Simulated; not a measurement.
Wanted: the native input for a run.

* Task: phonons
* Functional: PBEsol
* Potentials or basis: built-in PAW
* Cutoff: 420 eV (not typed: the program's choice for these potentials)
* k mesh: 8 × 8 × 6
* Occupations: fermi-dirac, width 0.05 eV
* Spin: no spin polarisation
* q mesh: 2 × 2 × 2
* Path: [["G", "X", "M", "G", "Z", "R", "A", "Z"], ["X", "R"], ["M", "A"]]
* Points for each segment of the path: 8

Crystal: NbIr.

```
Ir Nb
1.0
     2.85035    0.00000    0.00000
     0.00000    2.85035    0.00000
     0.00000    0.00000    3.86100
Ir Nb
1 1
Direct
  0.00000 0.00000 0.00000
  0.50000 0.50000 0.50000
```

These files were run (other wordings do the same):

input.yaml

```yaml
crystal:
  lattice:
    - [2.850347435, 0.0, 0.0]
    - [0.0, 2.850347435, 0.0]
    - [0.0, 0.0, 3.861]
  atoms:
    - { symbol: Ir, position: [0.0, 0.0, 0.0] }
    - { symbol: Nb, position: [0.5, 0.5, 0.5] }
hamiltonian:
  xc: pbesol
  pseudopotentials: { kind: paw }
kpoints:
  mp_grid: { grid: [8, 8, 6] }
scf:
  occupations: { method: fermi_dirac, width: 0.05 }
phonons:
  method: dfpt
  qmesh: [2, 2, 2]
  temperatures: { t_max: 1000, t_step: 100 }
  qpath:
    path:
      - [[0.0, 0.0, 0.0], [0.0, 0.5, 0.0], [0.5, 0.5, 0.0], [0.0, 0.0, 0.0], [0.0, 0.0, 0.5], [0.0, 0.5, 0.5], [0.5, 0.5, 0.5], [0.0, 0.0, 0.5]]
      - [[0.0, 0.5, 0.0], [0.0, 0.5, 0.5]]
      - [[0.5, 0.5, 0.0], [0.5, 0.5, 0.5]]
    npoints: 8
```

Potentials or basis: built-in PAW.

The run is started by

```sh
$ dft run input.yaml --threads 2 --pin off --max-ram 5632MiB --backend cpu --events-out ev --progress --plain --runs-dir out
```

It gave:

| Quantity | Value |
| --- | --- |
| Band gap on the k mesh | none (metal or under the smearing width) |
| Highest phonon frequency | 272 cm⁻¹ |

Caveat: the q mesh is small, so phonon branches between its points and thermal values are rough.

Wall time 61 s on 2 threads of Arm Neoverse V2, on a shared host, peak memory 0.53 GiB.
